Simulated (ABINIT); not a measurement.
Crystal: TaC.

```
Ta C
1.0
     0.00000    2.22300    2.22300
     2.22300    0.00000    2.22300
     2.22300    2.22300    0.00000
Ta C
1 1
Cartesian
  0.0000 0.0000 0.0000
  2.2230 2.2230 2.2230
```

Program: ABINIT 10.8.3 (patched build). Alike in all runs: potentials or basis JTH PAW PBE v2.0; cell as given; smearing fermi-dirac 0.05 eV.

Q: Order these runs on this cell by their pressure, lowest first.
A. level revPBE; spin SOC, no magnetisation; k mesh 10 × 10 × 10; cutoff (eV) 517; fine-grid cutoff 1034.03 eV
B. level BLYP; spin off; k mesh 10 × 10 × 10; cutoff (eV) 517; fine-grid cutoff 1034.03 eV
C. level r2SCAN; spin off; k mesh 8 × 8 × 8; cutoff (eV) 626; fine-grid cutoff 1224.51 eV

A: C (5.1 GPa), A (10.0 GPa), B (17.0 GPa).

Caveats: the PAW data sets were made with another functional, which shifts forces and pressure a little (some runs); so large a pressure means that the cell lies far from this level's equilibrium, or that cutoff or potentials fall short (some runs); the potentials were made for another functional, which shifts forces and pressure (some runs).

Runs at the PBE level aren't shown here.

Wall time of the runs with 2 atoms in the input: BLYP band structure, 50 s; r2SCAN single point, 61 s; revPBE band structure with spin-orbit coupling, 4.1 min. They ran on one thread of Intel Xeon Platinum 8259CL (Skylake/Cascade Lake). Launch command: `abinit run.abi > log 2>&1`. This isn't a like-for-like benchmark. The hosts were shared, so the times are rough.
